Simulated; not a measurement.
# HgS (Fm-3m): further runs

The runs below take HgS through band structure, with PBEsol.

Everything below comes from runs of the program. Logs are shortened: lines on timing, memory, paths and dates and some standing lists are left out, and cuts for length are marked.

### 1 Starting point

It takes space group Fm-3m (No. 225, cubic). The conventional cell has a = 5.582 Å, b = 5.582 Å, c = 5.582 Å, α = 90.00°, β = 90.00°, γ = 90.00°. Around Hg (site symmetry m-3m) lie 6 S at 2.79 Å. S (site symmetry m-3m) has 6 Hg at 2.79 Å as nearest neighbours.

Measurements of this composition are mostly on another form, of space group No. 152.

### 2 Band structure, PBEsol

File input.yaml:

```yaml
crystal:
  lattice:
    - [0.0, 2.790765, 2.790765]
    - [2.790765, 0.0, 2.790765]
    - [2.790765, 2.790765, 0.0]
  atoms:
    - { symbol: Hg, position: [0.0, 0.0, 0.0] }
    - { symbol: S, position: [0.5, 0.5, 0.5] }
kpoints:
  mp_grid: { grid: [8, 8, 8] }
  band_path:
    path:
      - [0.0, 0.0, 0.0]
      - [0.5, 0.0, 0.5]
      - [0.5, 0.25, 0.75]
      - [0.375, 0.375, 0.75]
      - [0.0, 0.0, 0.0]
      - [0.5, 0.5, 0.5]
      - [0.625, 0.25, 0.625]
      - [0.5, 0.25, 0.75]
    npoints: 8
scf:
  occupations: { method: fermi_dirac, width: 0.05 }
hamiltonian:
  xc: pbesol
  pseudopotentials: { kind: all_electron, lapw: { basis_error: 0.001 } }
output:
  forces: true
  stress: true
  eigenvalues: true
```

Potentials or basis: all-electron LAPW, scalar-relativistic.

Started as:

```console
$ dft run input.yaml --threads 1 --pin off --max-ram 3072MiB --backend cpu --events-out ev --progress --plain --runs-dir out
```

The program printed:

```text
Warning: RAYON_NUM_THREADS=1 ignored (pool sized by the plan → 1); use --threads N
LAPW: plane waves up to 7.289 Å⁻¹, error target 1.0e-3 eV per atom; small_component_spin mean_spin; S in spheres of 1.216 Å, 14 of its electrons in bands, Dirac shells []; Hg in spheres of 1.575 Å, 34 of its electrons in bands, Dirac shells [] (how accurate: hamiltonian.pseudopotentials.lapw.basis_error, Limitations)
Engine: dft, aarch64-unknown-linux-gnu
Pseudopotentials: kind: all_electron
Pseudopotential: Hg, LAPW, valence charge 34, lapw/all_electron/scalar/gaussian/Hg, Koelling and Harmon's equation, gaussian nucleus
Pseudopotential: S, LAPW, valence charge 14, lapw/all_electron/scalar/gaussian/S, Koelling and Harmon's equation, gaussian nucleus
Functional definition: PBEsol
  exchange = pbesol_x
  correlation = pbesol_c
Crystal: 2 atoms, lattice volume = 43.471 Å³
Basis set: ecut = 202.4265580751546 eV, 283 PW (Γ), exchange–correlation at level 2
Bands: 29, of which v1, the nominal top of the filled ones, is band 24 counted from 1 (23 counted from 0)
Symmetry: 48 space group operations
Space group: Fm-3m (ITA 225), of the structure as read, at distance tolerance 3.5e-5 Å
k-points: 29 of 512
Non-local potential: Hg, projectors of the file, none
Non-local potential: S, projectors of the file, none
Initial density: superposition of atomic densities (chi_scale 0.1, normalization cell, long waves kept (reshape's long-wave potential 0.00 eV rms))
Initial wavefunctions: plane waves of lowest kinetic energy (no species holds an atomic orbital)
Functional: x = pbesol(κ = 0.804, μ = 0.12345679012345678), c = pbesol(β = 0.046)
iter 1 solved again at ethr=1.84e-3 eV; its pass at ethr=1.00e-1 eV (dr2=8.83e-1 eV) is discarded
SCF iter   1: F=—  HF=-544530.473473 eV  |F-HF|=—  |Δ(HF+E_count)|=         —  Δρ=3.18e-2  dr2=8.84e-1  ethr=1.84e-3  ⟨swp⟩=2.0  Hψ=5271  notcnv=0
preconditioner: auto → LDOS  [metal: Δε(μ)=0.071 eV  Ē_g=11.699 eV  σ=0.050 eV  W_gap=0.33  n_scr=14 (ndim 8)  ℏωp=23.9 eV  f_vac=0.079  D(μ)=1.33/eV (n_scr^D=14)  β→1.0]
SCF iter   2: F=—  HF=-544530.093354 eV  |F-HF|=—  |Δ(HF+E_count)|=   3.80e-1  Δρ=1.20e-2  dr2=1.17e-1  ethr=1.84e-3  ⟨swp⟩=2.3  Hψ=2590  notcnv=0
iter 3 solved again at ethr=3.45e-7 eV; its pass at ethr=2.44e-4 eV (dr2=1.66e-4 eV) is discarded
SCF iter   3: F=—  HF=-544530.048611 eV  |F-HF|=—  |Δ(HF+E_count)|=   4.47e-2  Δρ=6.26e-4  dr2=1.65e-4  ethr=3.45e-7  ⟨swp⟩=2.6  Hψ=4315  notcnv=0
SCF iter   4: F=—  HF=-544530.046596 eV  |F-HF|=—  |Δ(HF+E_count)|=   2.01e-3  Δρ=6.97e-4  dr2=3.63e-4  ethr=3.44e-7  ⟨swp⟩=3.0  Hψ=2706  notcnv=0
SCF iter   5: F=—  HF=-544530.045452 eV  |F-HF|=—  |Δ(HF+E_count)|=   1.14e-3  Δρ=2.20e-4  dr2=3.55e-5  ethr=3.44e-7  ⟨swp⟩=2.0  Hψ=2441  notcnv=0
SCF iter   6: F=—  HF=-544530.045407 eV  |F-HF|=—  |Δ(HF+E_count)|=   4.57e-5  Δρ=3.98e-5  dr2=6.40e-7  ethr=7.40e-8  ⟨swp⟩=2.0  Hψ=2441  notcnv=0
SCF iter   7: F=-544530.045406 eV  HF=-544530.045406 eV  |F-HF|=8.03e-9  |Δ(HF+E_count)|=   4.35e-7  Δρ=4.14e-6  dr2=4.35e-9  ethr=1.33e-9  ⟨swp⟩=2.5  Hψ=2460  notcnv=0
SCF 1 converged in 7 iterations: F = -544530.045406 eV  dr2 = 4.35e-9
NSCF: frozen V_eff on 57 k-points
SCF converged after 7 iterations
Free energy (F): -544530.045406 eV
Harris-Foulkes:  -544530.045406 eV  (|F-HF|=8.03e-9)
Internal energy: -544530.036524 eV  (E = F + TS)
E sigma→0 (E₀):  -544530.040965 eV
Entropy (-TS):   -0.008883 eV (-4.441 meV/atom)
Fermi energy:    12.229442 eV
--- Per-component energies (eV) ---
  E_band       = -2717.779918
  E_kinetic    = 621390.321990
  E_xc         = -10668.098276
  E_electrostatic = -1155252.260238  (all electrons and nuclei)
  E_smearing   = -0.008883  (= −TS)
  E_closure    = 0.000000  (closes the sum)
  E_atoms      = -544525.023000  (free atoms, spherical and without spin; not in F)
  Σ components = -544530.045406   (vs F -544530.045406, Δ=0.00e0)
  Basis errors (estimates in eV, not in F): energy 3.4e-4 per atom: plane waves 3.1e-4 (1.7e-4 summed), levels above the bands 1.8e-90, relativity 7.1e-9, radial functions 3.0e-5, core shells 2.0e-7; eigenvalues (radial functions only) 6.3e-6; not estimated: angular momenta, meshes, grids; target (lapw.basis_error) 1.0e-3; muffin-tin radii S 1.216 Å, Hg 1.575 Å
--- Forces (eV/Å), atoms counted from 1 ---
  atom   1  Hg    -0.00000000    -0.00000000    -0.00000000
  atom   2  S      0.00000000    -0.00000000     0.00000000
  max |Σ_I F_I| component: 1.59e-30 eV/Å
--- Stress (GPa, compression-positive) ---
       -4.901602       0.000000       0.000000
        0.000000      -4.901602       0.000000
        0.000000       0.000000      -4.901602
  P = ⅓ Tr σ = -4.9016 GPa (-49.016 kbar)
--- Band table (eV; the first three rows and the last of 29) ---
  k-point 0: bands = ["-192.7564", "-137.8234", "-137.8234", "-137.8234", "-101.9227", "-79.8864", "-79.8840", "-79.8840", "-79.8840", "-79.8821", "-79.8821", "-79.8821", "-50.3317", "-50.3317", "-50.3317", "-0.9384", "6.0595", "6.0595", "6.0595", "6.0603", "6.0603", "10.9806", "10.9806", "10.9806", "11.2537", "21.6700", "21.6700", "21.6700", "22.7503"]
  k-point 1: bands = ["-192.7564", "-137.8234", "-137.8234", "-137.8234", "-101.9227", "-79.8864", "-79.8840", "-79.8840", "-79.8840", "-79.8821", "-79.8821", "-79.8821", "-50.3320", "-50.3318", "-50.3318", "-0.8048", "5.9635", "5.9635", "6.0192", "6.1056", "6.1056", "9.4739", "11.1692", "11.1692", "12.8249", "20.0202", "21.0164", "21.0164", "22.4785"]
  k-point 2: bands = ["-192.7564", "-137.8234", "-137.8234", "-137.8234", "-101.9227", "-79.8864", "-79.8840", "-79.8840", "-79.8840", "-79.8821", "-79.8821", "-79.8821", "-50.3326", "-50.3319", "-50.3319", "-0.4458", "5.7505", "5.7505", "5.8273", "6.2197", "6.2197", "8.1834", "11.6289", "11.6289", "14.3050", "18.1794", "19.4266", "19.4266", "22.5158"]
  k-point 28: bands = ["-192.7564", "-137.8234", "-137.8234", "-137.8234", "-101.9227", "-79.8864", "-79.8840", "-79.8840", "-79.8840", "-79.8821", "-79.8821", "-79.8821", "-50.3329", "-50.3329", "-50.3324", "0.1509", "5.6794", "5.9914", "5.9914", "6.4960", "6.8808", "8.5884", "8.9634", "8.9634", "14.3510", "18.4220", "19.4480", "19.4480", "24.5082"]
```

It took 10 s on 1 thread of Arm Neoverse V1, shared host; peak memory 0.29 GiB.

What came out:

```
Free energy             : -544530.0454 eV
Pressure                : -4.9 GPa
Band gap along the path : none (metal or under the smearing width)
```

Levels at the corners of the path, in eV from the Fermi level:
```csv
point,band 22,band 23,band 24,band 25,band 26,band 27
Γ,-1.25,-1.25,-1.25,-0.98,9.44,9.44
X,-4.39,-2.48,-2.48,-1.72,6.54,8.83
W,-3.64,-3.27,-3.27,2.12,6.19,7.22
K,-4.08,-3.65,-1.50,0.77,6.25,7.86
Γ,-1.25,-1.25,-1.25,-0.98,9.44,9.44
L,-4.85,0.11,0.11,3.01,4.69,5.49
U,-4.08,-3.65,-1.50,0.77,6.25,7.86
W,-3.64,-3.27,-3.27,2.12,6.19,7.22
```

Caveat: spin-orbit coupling is left out, which moves the levels of the heavy elements.

### 3 Band structure, PBEsol

input.yaml: that of step 2 with these lines changed.

```diff
@@ -25,3 +25,6 @@
   xc: pbesol
-  pseudopotentials: { kind: all_electron, lapw: { basis_error: 0.001 } }
+  pseudopotentials:
+    kind: all_electron
+    lapw: { basis_error: 0.001 }
+    relativity: none
 output:
```

Potentials or basis: all-electron LAPW, non-relativistic.

Started as:

```console
$ dft run input.yaml --threads 1 --pin off --max-ram 3072MiB --backend cpu --events-out ev --progress --plain --runs-dir out
```

The program printed:

```text
Warning: RAYON_NUM_THREADS=1 ignored (pool sized by the plan → 1); use --threads N
LAPW: plane waves up to 7.294 Å⁻¹, error target 1.0e-3 eV per atom; S in spheres of 1.215 Å, 14 of its electrons in bands, Dirac shells []; Hg in spheres of 1.576 Å, 34 of its electrons in bands, Dirac shells [] (how accurate: hamiltonian.pseudopotentials.lapw.basis_error, Limitations)
[... 2 set-up lines as earlier in the session ...]
Pseudopotential: Hg, LAPW, valence charge 34, lapw/all_electron/none/Hg, Schrödinger's equation, point nucleus
Pseudopotential: S, LAPW, valence charge 14, lapw/all_electron/none/S, Schrödinger's equation, point nucleus
[... 3 set-up lines as earlier in the session ...]
Crystal: 2 atoms, lattice volume = 43.471 Å³
Basis set: ecut = 202.69618554626987 eV, 283 PW (Γ), exchange–correlation at level 2
Bands: 29, of which v1, the nominal top of the filled ones, is band 24 counted from 1 (23 counted from 0)
[... 2 set-up lines as earlier in the session ...]
k-points: 29 of 512
[... 5 set-up lines as earlier in the session ...]
iter 1 solved again at ethr=2.68e-3 eV; its pass at ethr=1.00e-1 eV (dr2=1.29e0 eV) is discarded
SCF iter   1: F=—  HF=-511733.751143 eV  |F-HF|=—  |Δ(HF+E_count)|=         —  Δρ=3.81e-2  dr2=1.29e0  ethr=2.68e-3  ⟨swp⟩=2.0  Hψ=5273  notcnv=0
preconditioner: auto → none  [insulator: Δε(μ)=1.478 eV  Ē_g=12.924 eV  σ=0.050 eV  W_gap=1.00  n_scr=14 (ndim 8)  ℏωp=23.9 eV  f_vac=0.050  D(μ)=0.00/eV (n_scr^D=0)  ε∞_Penn≈4.4]
iter 2 solved again at ethr=3.96e-5 eV; its pass at ethr=2.68e-3 eV (dr2=1.90e-2 eV) is discarded
SCF iter   2: F=—  HF=-511733.246285 eV  |F-HF|=—  |Δ(HF+E_count)|=   5.05e-1  Δρ=7.89e-3  dr2=1.91e-2  ethr=3.96e-5  ⟨swp⟩=2.0  Hψ=4419  notcnv=0
SCF iter   3: F=—  HF=-511733.197927 eV  |F-HF|=—  |Δ(HF+E_count)|=         —  Δρ=4.37e-3  dr2=1.09e-2  ethr=3.96e-5  ⟨swp⟩=2.9  Hψ=2634  notcnv=0
the basis was enlarged: its passes take 38.5 KiB over the memory plan, 1 of 1 planned eigensolver slots
SCF iter   4: F=—  HF=-511733.196135 eV  |F-HF|=—  |Δ(HF+E_count)|=   1.79e-3  Δρ=9.92e-4  dr2=5.32e-4  ethr=2.27e-5  ⟨swp⟩=2.0  Hψ=2439  notcnv=0
SCF iter   5: F=—  HF=-511733.195633 eV  |F-HF|=—  |Δ(HF+E_count)|=   5.02e-4  Δρ=1.76e-4  dr2=7.29e-6  ethr=1.11e-6  ⟨swp⟩=2.0  Hψ=2438  notcnv=0
SCF iter   6: F=—  HF=-511733.195638 eV  |F-HF|=—  |Δ(HF+E_count)|=   5.11e-6  Δρ=2.82e-5  dr2=2.61e-7  ethr=1.52e-8  ⟨swp⟩=2.3  Hψ=2447  notcnv=0
SCF iter   7: F=-511733.195639 eV  HF=-511733.195639 eV  |F-HF|=3.26e-9  |Δ(HF+E_count)|=   2.98e-7  Δρ=2.16e-6  dr2=1.27e-9  ethr=5.44e-10  ⟨swp⟩=2.5  Hψ=2464  notcnv=0
SCF 1 converged in 7 iterations: F = -511733.195639 eV  dr2 = 1.27e-9
NSCF: frozen V_eff on 57 k-points
SCF converged after 7 iterations
Free energy (F): -511733.195639 eV
Harris-Foulkes:  -511733.195639 eV  (|F-HF|=3.26e-9)
Internal energy: -511733.195629 eV  (E = F + TS)
E sigma→0 (E₀):  -511733.195634 eV
Entropy (-TS):   -0.000010 eV (-0.005 meV/atom)
Fermi energy:    13.164011 eV
--- Per-component energies (eV) ---
  E_band       = -2821.491992
  E_kinetic    = 511584.938169
  E_xc         = -10053.372229
  E_electrostatic = -1013264.761568  (all electrons and nuclei)
  E_smearing   = -0.000010  (= −TS)
  E_closure    = 0.000000  (closes the sum)
  E_atoms      = -511726.241955  (free atoms, spherical and without spin; not in F)
  Σ components = -511733.195639   (vs F -511733.195639, Δ=0.00e0)
  Basis errors (estimates in eV, not in F): energy 3.7e-4 per atom: plane waves 3.2e-4 (1.8e-4 summed), levels above the bands 2.5e-86, relativity 0.0e0, radial functions 4.9e-5, core shells 1.7e-7; eigenvalues (radial functions only) 7.7e-6; not estimated: angular momenta, meshes, grids; target (lapw.basis_error) 1.0e-3; muffin-tin radii S 1.215 Å, Hg 1.576 Å
--- Forces (eV/Å), atoms counted from 1 ---
  atom   1  Hg    -0.00000000     0.00000000    -0.00000000
  atom   2  S      0.00000000    -0.00000000    -0.00000000
  max |Σ_I F_I| component: 2.09e-30 eV/Å
--- Stress (GPa, compression-positive) ---
        0.984685      -0.000000       0.000000
       -0.000000       0.984685       0.000000
        0.000000       0.000000       0.984685
  P = ⅓ Tr σ = 0.9847 GPa (9.847 kbar)
--- Band table (eV; the first three rows and the last of 29) ---
  k-point 0: bands = ["-190.1248", "-136.4440", "-136.4440", "-136.4440", "-94.2468", "-94.2410", "-94.2410", "-94.2410", "-94.2363", "-94.2363", "-94.2363", "-75.7985", "-44.2013", "-44.2013", "-44.2013", "0.0913", "4.8132", "4.8132", "4.8132", "4.8265", "4.8265", "11.7214", "11.7214", "11.7214", "13.6512", "21.7562", "21.7562", "21.7562", "22.7676"]
  k-point 1: bands = ["-190.1248", "-136.4440", "-136.4440", "-136.4440", "-94.2468", "-94.2410", "-94.2410", "-94.2410", "-94.2363", "-94.2363", "-94.2363", "-75.7985", "-44.2018", "-44.2014", "-44.2014", "0.2153", "4.7674", "4.7674", "4.7959", "4.8528", "4.8528", "10.7286", "11.8544", "11.8544", "14.6816", "20.4030", "21.4319", "21.4319", "22.9261"]
  k-point 2: bands = ["-190.1248", "-136.4440", "-136.4440", "-136.4440", "-94.2468", "-94.2410", "-94.2410", "-94.2410", "-94.2363", "-94.2363", "-94.2363", "-75.7984", "-44.2030", "-44.2016", "-44.2016", "0.5451", "4.6362", "4.6362", "4.7342", "4.9448", "4.9448", "9.3963", "12.1887", "12.1887", "15.8584", "19.3274", "20.0593", "20.0593", "23.2117"]
  k-point 28: bands = ["-190.1248", "-136.4440", "-136.4440", "-136.4440", "-94.2468", "-94.2410", "-94.2410", "-94.2410", "-94.2363", "-94.2363", "-94.2363", "-75.7983", "-44.2036", "-44.2036", "-44.2027", "0.8888", "4.6701", "4.8236", "4.8236", "5.1645", "5.7963", "9.4807", "9.4807", "10.0844", "16.4650", "19.2601", "19.8186", "19.8186", "25.1103"]
```

Wall time 10 s (1 thread of Arm Neoverse V1, shared host); peak memory 0.28 GiB.

What came out:

- Free energy: -511733.1956 eV
- Pressure: 1.0 GPa
- Band gap on the k mesh: 0.80 eV, indirect (least direct gap 1.93 eV)
- Band gap along the path: 0.80 eV, indirect (least direct gap 1.93 eV)

Levels at the corners of the path, in eV from the valence-band top:
```
point  band 20  band 21  band 22  band 23  band 24  band 25  band 26  band 27  band 28  band 29
    Γ    -7.89    -7.89    -1.00    -1.00    -1.00     0.93     9.04     9.04     9.04    10.05
    X    -7.56    -6.69    -4.28    -2.28    -2.28     0.80     5.96     9.03    10.84    10.84
    W    -7.56    -6.92    -3.24    -3.24    -2.64     3.74     6.54     7.10     7.10    12.39
    K    -7.60    -7.05    -3.66    -3.37    -1.47     2.45     6.24     7.93     8.65    10.46
    Γ    -7.89    -7.89    -1.00    -1.00    -1.00     0.93     9.04     9.04     9.04    10.05
    L    -7.64    -7.64    -4.60     0.00     0.00     3.05     5.72     5.72     7.19    11.83
    U    -7.60    -7.05    -3.66    -3.37    -1.47     2.45     6.24     7.93     8.65    10.46
    W    -7.56    -6.92    -3.24    -3.24    -2.64     3.74     6.54     7.10     7.10    12.39
```

Caveat: relativity is left out, which matters for the heavier elements; spin-orbit coupling is left out, which moves the levels of the heavy elements.

[end of part 1 of 2]
